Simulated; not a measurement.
**TiAu: the effect of functional**

Crystal: TiAu.

```xyz
2
Lattice="2.9664 0.0000 0.0000 -1.4832 2.5690 0.0000 0.0000 0.0000 4.5235" Properties=species:S:1:pos:R:3 pbc="T T T"
Au    0.0000    1.7127    2.2617
Ti    0.0000    0.0000    0.0000
```

Measurements of this composition are mostly on another form, of space group No. 51.

The cell isn't the ideal one: volume scaled by 0.98.

Alike in all runs:

| Item | Value |
| --- | --- |
| Program | unnamed code |
| Task | single point |
| Potentials or basis | built-in PAW |
| k mesh | 10 × 10 × 6 |
| Occupations | fermi-dirac, width 0.05 eV |
| Spin | no spin polarisation |

Q: One run gave: pressure -4.9 GPa. Which functional did it use?
A. PBEsol
B. LDA
C. r2SCAN

A: A.

| functional | cutoff | pressure (GPa) |
| --- | --- | --- |
| LDA | 420 eV (not typed: the program's choice for these potentials) | -9.1 |
| PBEsol | 420 eV (not typed: the program's choice for these potentials) | -4.9 |
| r2SCAN | 500 eV (not typed: the program's choice for these potentials) | -0.9 |

Caveats: the PAW data sets come from PBE, with cores solved anew for the run's functional, which leaves a small shift of forces and pressure.

Runs at the PBE level aren't shown here.

Wall time of the runs with 2 atoms in the input: LDA single point, 3.2 s; PBEsol single point, 3.2 s; r2SCAN single point, 9.8 s. They ran on 2 threads of Intel Xeon at 2.5 GHz (Skylake/Cascade Lake). The times give a sense of scale, and aren't a controlled comparison. The hosts were shared, and the program was a development build.
